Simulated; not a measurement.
## Bands of ZnNi

```
Zn Ni
1.0
     2.75418    0.00000    0.00000
     0.00000    2.75418    0.00000
     0.00000    0.00000    3.21400
Zn Ni
1 1
Direct
  0.50000 0.50000 0.50000
  0.00000 0.00000 0.00000
```

Atoms are numbered in the order listed.

The conventional cell has a = 2.754 Å, b = 2.754 Å, c = 3.214 Å, α = 90.00°, β = 90.00°, γ = 90.00°. Zn (atom 1) has 8 Ni at 2.52 Å and 4 Zn at 2.75 Å as nearest neighbours. Ni (atom 2) is surrounded by 8 Zn at 2.52 Å and 4 Ni at 2.75 Å.

The cell comes from COD entry 1538139, which wasn't checked; take it as a given geometry. It is an old determination, and later ones may differ.

Level of theory: DFT, PBE, all-electron LAPW, Dirac equation with spin-orbit coupling.

Sampling and basis: a Γ-centred 15×15×13 k mesh, Fermi–Dirac smearing of 0.05 eV, basis error target 1 meV/atom, spin-polarised from start moments Ni2 1.5 μB, magnetisation along z, ending with a spin moment of 0.00 μB in the cell.

Points in fractions of the reciprocal vectors of this cell: Γ (0, 0, 0), X (0, 0.5, 0), M (0.5, 0.5, 0), Z (0, 0, 0.5), R (0, 0.5, 0.5), A (0.5, 0.5, 0.5). The path joins them by straight lines in the order Γ–X–M–Γ–Z–R–A–Z–X; legs that retrace an earlier one aren't tabulated. Energies are in eV from the Fermi level.

Is there a gap?

none: bands cross the Fermi level, a metal.

List the levels between -20 and 5 eV at the symmetry points.


Γ: -10.02 (×2), -7.62 (×2), -7.54 (×2), -6.81 (×2), -6.74 (×2), -6.54 (×2), -2.28 (×2), -2.10 (×2), -0.95 (×2), -0.88 (×2), -0.69 (×2), 3.79 (×2)
X: -7.53 (×2), -7.28 (×2), -7.04 (×2), -6.86 (×2), -6.61 (×2), -5.24 (×2), -4.10 (×2), -2.20 (×2), -2.12 (×2), -1.43 (×2), -0.97 (×2), 0.27 (×2)
M: -7.81 (×2), -7.40 (×2), -7.15 (×2), -7.08 (×2), -6.30 (×2), -3.30 (×2), -1.54 (×2), -1.30 (×2), -1.27 (×2), -0.58 (×2), -0.56 (×2), -0.34 (×2), 4.31 (×2), 4.86 (×2)
Z: -7.88 (×2), -7.49 (×2), -6.88 (×2), -6.75 (×2), -6.52 (×2), -5.98 (×2), -5.58 (×2), -2.41 (×2), -1.45 (×2), -1.34 (×2), -0.82 (×2), -0.75 (×2)
R: -7.71 (×2), -7.54 (×2), -6.96 (×2), -6.84 (×2), -6.49 (×2), -3.85 (×2), -2.12 (×2), -1.84 (×2), -1.41 (×2), -1.12 (×2), -0.97 (×2), -0.69 (×2), 2.97 (×2), 3.38 (×2)
A: -7.57 (×2), -7.41 (×2), -7.24 (×2), -6.47 (×2), -6.29 (×2), -3.23 (×2), -3.05 (×2), -3.02 (×2), -0.74 (×2), -0.33 (×2), 4.87 (×2)

Timing: the run behind this (2 atoms in its input) needed 9.8 min (wall time) on one thread (processor not recorded). The program was a development build.
